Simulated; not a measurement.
# Hf3N2: how settings move the results

An exercise on one series of results from a longer session: the logs are not shown, and one member is left open.

Computed with an electronic-structure code (DFT r2SCAN, scalar-relativistic, plane waves, PAW, unless a step's input says otherwise).

2 further runs of the same task are left out: 1 that didn't finish, 1 set aside as unsound or not needed. Runs told in other sessions of the task aren't counted.

### The system as given

Symmetry: R3m, No. 160, trigonal system. The conventional cell has a = 3.188 Å, b = 3.188 Å, c = 23.896 Å, α = 90.00°, β = 90.00°, γ = 120.00°. Hf (site symmetry 3m) has 3 N at 2.26 Å in its first shell of neighbours. Hf (site symmetry 3m) is surrounded by 6 N at 2.28 to 2.32 Å. Hf (site symmetry 3m) is surrounded by 3 N at 2.24 Å. Around N (site symmetry 3m) lie 6 Hf at 2.26 to 2.28 Å. N (site symmetry 3m) has 6 Hf at 2.24 to 2.32 Å in its first shell of neighbours.

Structure file:

```cif
data_structure
_symmetry_space_group_name_H-M 'P 1'
_symmetry_Int_Tables_number 1
_cell_length_a 8.1752
_cell_length_b 8.1752
_cell_length_c 8.1752
_cell_angle_alpha 22.488
_cell_angle_beta 22.488
_cell_angle_gamma 22.488
_cell_volume 70.11
loop_
_atom_site_label
_atom_site_type_symbol
_atom_site_fract_x
_atom_site_fract_y
_atom_site_fract_z
_atom_site_occupancy
Hf1 Hf 0.99907 0.99907 0.99907 1
Hf2 Hf 0.77692 0.77692 0.77692 1
Hf3 Hf 0.22289 0.22289 0.22289 1
N1 N 0.38752 0.38752 0.38752 1
N2 N 0.50250 0.50250 0.50250 1
```

Source of the structure: the Materials Project (structure only). It is taken as it stands there.

### The base input

File input.yaml:

```yaml
crystal:
  lattice:
    - [1.594030058, 0.9203136831, 7.9652816906]
    - [-1.594030058, 0.9203136831, 7.9652816906]
    - [0.0, -1.8406273662, 7.9652816906]
  atoms:
    - { symbol: Hf, position: [0.999074, 0.999074, 0.999074] }
    - { symbol: Hf, position: [0.776915, 0.776915, 0.776915] }
    - { symbol: Hf, position: [0.222894, 0.222894, 0.222894] }
    - { symbol: "N", position: [0.387516, 0.387516, 0.387516] }
    - { symbol: "N", position: [0.502501, 0.502501, 0.502501] }
basis:
  ecutwfc: 500
kpoints:
  mp_grid: { grid: [12, 12, 12] }
hamiltonian:
  xc: r2scan
scf:
  occupations: { method: gaussian, width: 0.1 }
output:
  forces: true
  stress: true
  eigenvalues: true
  populations: true
  write_density: true
  write_potential: true
  elf: true
  volumetric_format: npy
```

It was run beforehand and gave: -9595.2631 eV/atom at zero smearing, pressure -2.02 GPa, largest force 0.099 eV/Å, no gap on the mesh, in 11 SCF cycles and 1.7 min.

Set-up of the first run:

File input.yaml:

```yaml
crystal:
  lattice:
    - [1.594030058, 0.9203136831, 7.9652816906]
    - [-1.594030058, 0.9203136831, 7.9652816906]
    - [0.0, -1.8406273662, 7.9652816906]
  atoms:
    - { symbol: Hf, position: [0.999074, 0.999074, 0.999074] }
    - { symbol: Hf, position: [0.776915, 0.776915, 0.776915] }
    - { symbol: Hf, position: [0.222894, 0.222894, 0.222894] }
    - { symbol: "N", position: [0.387516, 0.387516, 0.387516] }
    - { symbol: "N", position: [0.502501, 0.502501, 0.502501] }
basis:
  ecutwfc: 500
kpoints:
  mp_grid: { grid: [1, 1, 1] }
hamiltonian:
  xc: r2scan
scf:
  occupations: { method: gaussian, width: 0.1 }
output:
  forces: true
  stress: true
  eigenvalues: true
```

Started as:

```
dft run input.yaml --threads 1 --pin off --max-ram 2560MiB --backend cpu --events-out ev --progress --plain --runs-dir out
```

Among the steps run: K-point mesh: 1×1×1; K-point mesh: 3×3×3; K-point mesh set to 6×6×6; K-point mesh set to 18×18×18.

One table of the session follows, with a row left open; its other results are not shown here.

It belongs to the step «What the k-point mesh changes». 

| mesh | ΔE (meV/atom) | pressure (GPa) | largest change of a force component (eV/Å) |
| --- | --- | --- | --- |
| 1×1×1 | 1603 | 23.58 | 5.893 |
| 3×3×3 | ? | ? | ? |
| 6×6×6 | -5.31 | -2.05 | 0.070 |
| 12×12×12 | -0.61 | -2.02 | 0.010 |
| 18×18×18 | 0.00 | -1.98 | 0.000 |

Estimate the missing values for 3×3×3.

**Answer.** ΔE (meV/atom): 17.2; pressure (GPa): -1.14; largest change of a force component (eV/Å): 0.221. In the column «ΔE (meV/atom)» it lies between 18×18×18 (0.00) and 1×1×1 (1603).

Limits of these values: The error changes sign along the series, since a k mesh isn't variational, and a metal needs dense meshes to resolve its Fermi surface.

Cost: 6 of the runs behind this (r2SCAN single point; inputs of 5 atoms) took 2.8 s to 6.5 min of wall time each (median 13 s), on one thread of Intel Xeon 6975P-C (Granite Rapids) or Intel Xeon at 2.5 GHz (Skylake/Cascade Lake). The hosts were shared, so the times are rough. The program was a development build.
